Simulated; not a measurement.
**Does relaxation matter for the field gradients of TiH₈N₂F₆?**

Start: a computed structure from the Materials Project (it need not be an observed phase).

Space group P-3m1 (No. 164); a = 5.8237, c = 4.8865 Å, γ = 120.00°.

| site | Wyckoff | site symmetry | x | y | z |
| --- | --- | --- | --- | --- | --- |
| Ti | 1a | -3m. | 0.0000 | 0.0000 | 0.0000 |
| H2 | 6i | .m. | 0.1413 | 0.5706 | 0.2358 |
| H5 | 2d | 3m. | 0.6667 | 0.3333 | 0.4828 |
| N | 2d | 3m. | 0.3333 | 0.6667 | 0.3058 |
| F | 6i | .m. | 0.8434 | 0.1566 | 0.2165 |

One atom of each set is listed.

Method: Kohn–Sham DFT, PBE, plane waves and PAW, scalar-relativistic, 420 eV cutoff, Γ-centred 5×5×5 k-points, Fermi–Dirac smearing 0.02 eV.

The largest force at the start is 0.25 eV/Å. Relaxing the ions at fixed cell moves them by 0.063 Å at most (atom 7, H) and 0.047 Å rms.

```tsv
site	moved (Å)	first shell before	first shell after	V_zz before (10²¹ V/m²)	η before
Ti	0.000	6 F at 1.90 Å	6 F at 1.89 Å	1.35	0.00
H2	0.063	1 N at 1.03 Å	1 N at 1.03 Å	3.12	0.02
H5	0.056	1 N at 1.03 Å	1 N at 1.03 Å	3.00	0.00
N	0.059	4 H at 1.03 Å	4 H at 1.03 Å	<0.005	–
F	0.012	1 Ti at 1.90 Å; also 3 H at 2.16–2.21 Å	1 Ti at 1.89 Å; also 3 H at 2.16–2.19 Å	4.85	0.34
```

**Question.** What are V_zz and η after the relaxation?

**Answer.** 

```json
{"site": "Ti", "V_zz after": "1.51", "η after": "0.00", "change of V_zz": "+0.16"}
{"site": "H2", "V_zz after": "3.09", "η after": "0.03", "change of V_zz": "-0.03"}
{"site": "H5", "V_zz after": "3.06", "η after": "0.00", "change of V_zz": "+0.06"}
{"site": "N", "V_zz after": "-0.13", "η after": "0.00", "change of V_zz": "-0.13"}
{"site": "F", "V_zz after": "4.72", "η after": "0.35", "change of V_zz": "-0.13"}
```

The largest change of V_zz is on Ti, from 1.35 to 1.51. In per cent, |V_zz| changes by +12 on Ti, -1 to +2 on H, -3 on F (all sites that start above 0.5).

The lattice is static: at room temperature ammonium may turn and average the couplings of its hydrogen.

Run times: of two timed runs behind this (inputs of 17 atoms), the shorter needed 8.9 s of wall time and the longer 22 s, on one thread of AMD EPYC 7R13 (Zen 3). Launch command: `dft run input.yaml --threads 1 --pin off --max-ram 2560MiB --backend cpu --events-out ev --progress --plain --runs-dir out`. The hosts were shared, and the program was a development build.
